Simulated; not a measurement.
Input deck for the program, then the block of the output on the nuclei.

The cell is a Materials Project structure (computed, not necessarily an observed phase), taken as it stands.

```yaml
crystal:
  lattice:
    - [0.0, 4.52758, 4.52758]
    - [4.52758, 0.0, 4.52758]
    - [4.52758, 4.52758, 0.0]
  atoms:
    - { symbol: Zn, position: [0.75, 0.75, 0.75] }
    - { symbol: Zn, position: [0.5, 0.5, 0.5] }
    - { symbol: In, position: [0.125, 0.125, 0.625] }
    - { symbol: In, position: [0.125, 0.625, 0.125] }
    - { symbol: In, position: [0.625, 0.125, 0.125] }
    - { symbol: In, position: [0.125, 0.125, 0.125] }
    - { symbol: O, position: [0.881105, 0.881105, 0.881105] }
    - { symbol: O, position: [0.356685, 0.881105, 0.881105] }
    - { symbol: O, position: [0.881105, 0.356685, 0.881105] }
    - { symbol: O, position: [0.881105, 0.881105, 0.356685] }
    - { symbol: O, position: [0.368895, 0.368895, 0.893315] }
    - { symbol: O, position: [0.368895, 0.893315, 0.368895] }
    - { symbol: O, position: [0.368895, 0.368895, 0.368895] }
    - { symbol: O, position: [0.893315, 0.368895, 0.368895] }
kpoints:
  mp_grid: { grid: [5, 5, 5] }
scf:
  occupations: { method: fermi_dirac, width: 0.02 }
hamiltonian:
  xc: pbe
  pseudopotentials: { kind: paw, frozen_core: stored }
output:
  forces: true
  stress: true
  populations: true
  efg: { quadrupole_moments_barn: { Zn: 0.122, In: 0.772, O: -0.02558 } }
  write_density: true
  write_potential: true
  elf: true
  volumetric_format: npy
```

```sh
dft run input.yaml --threads 1 --pin off --max-ram 3072MiB --backend cpu --events-out ev --progress --plain --runs-dir out
```

Of the output, the block on the nuclei alone is shown; the set-up, the SCF iterations, energies, forces and stress are cut. One atom of each set with nearly equal values is shown.

```
--- PAW observables at the nuclei: V_zz in 10²¹ V/m², potentials from the cell's mean, atoms counted from 1 ---
  atom   1  Zn V_zz =    +0.000000   η = 0.0000   by run symmetry: forbidden   C_q = +0.0000 MHz
            electrostatic potential = -3945.946589 V   contact ρ = none
  atom   3  In V_zz =    -2.417124   η = 0.0000   by run symmetry: allowed   C_q = -45.1202 MHz
            electrostatic potential = -7939.554295 V   contact ρ = none
  atom   7  O  V_zz =    +3.819141   η = 0.0000   by run symmetry: allowed   C_q = -2.3622 MHz
            electrostatic potential = -625.448854 V   contact ρ = none
```

Hardware: 1 thread of AMD EPYC 9R45 (Zen 5) (x86_64; 16 cores open to the job, memory cap 3.0 GiB, no GPU), a shared host with a load of 0.2 a core. Wall time 3.9 s, CPU time 3.8 s, peak memory 0.56 GiB.

Without spin–orbit coupling (the program notes it for In) the gradients can shift by some per cent, and by up to a factor of two, as the program warns.
